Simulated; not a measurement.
Crystal: LuN.

```
CELL_PARAMETERS angstrom
0.00000 2.38300 2.38300
2.38300 0.00000 2.38300
2.38300 2.38300 0.00000
ATOMIC_POSITIONS crystal
Lu 0.00000 0.00000 0.00000
N 0.50000 0.50000 0.50000
```

* Program: an electronic-structure code
* Task: relaxation of cell and atoms
* Functional: PBEsol
* Dispersion: D4
* Potentials or basis: built-in PAW
* Cutoff: 420 eV (not typed: the program's choice for these potentials)
* k mesh: 10 × 10 × 10
* Occupations: fermi-dirac, width 0.05 eV
* Spin: no spin polarisation

At the start: volume 13.53 Å³/atom.

Q: Where does the relaxation end?

A: It ends after 7 steps and the volume is 12.82 Å³/atom (-5.2 %); space group Fm-3m (No. 225, to 0.05 Å).

Step by step:
| step | energy change (eV) | largest force (eV/Å) | volume (Å³) |
| --- | --- | --- | --- |
| 1 | 0.0000 | 0.0000 | 27.06 |
| 2 | -0.0271 | 0.0000 | 24.76 |
| 3 | -0.0444 | 0.0000 | 25.73 |
| 4 | -0.0447 | 0.0000 | 25.67 |
| 5 | -0.0419 | 0.0000 | 25.67 |
| 6 | -0.0420 | 0.0000 | 25.65 |
| 7 | -0.0419 | 0.0000 | 25.65 |

Final structure:
```
CELL_PARAMETERS angstrom
0.00000 2.34071 2.34071
2.34071 0.00000 2.34071
2.34071 2.34071 0.00000
ATOMIC_POSITIONS crystal
Lu 0.00000 0.00000 0.00000
N 0.50000 0.50000 0.50000
```

Caveat: the plane-wave basis is chosen anew once the cell has moved, so the energies of steps on either side of that aren't comparable; the pressure holds a Pulay correction of +0.4 GPa for the finite cutoff; pairwise dispersion overbinds metals, which lowers pressure and volume; the PAW data sets come from PBE, with cores solved anew for the run's functional, which leaves a small shift of forces and pressure.

Time and hardware: the PBEsol+D4 cell relaxation behind this (2 atoms in its input) took 9.8 s of wall time on 2 threads of Arm Neoverse V1, with a peak memory of 0.32 GiB. The command was `dft run input.yaml --threads 2 --pin off --max-ram 5632MiB --backend cpu --events-out ev --progress --plain --runs-dir out`. The host was shared with other jobs. The program was a development build.
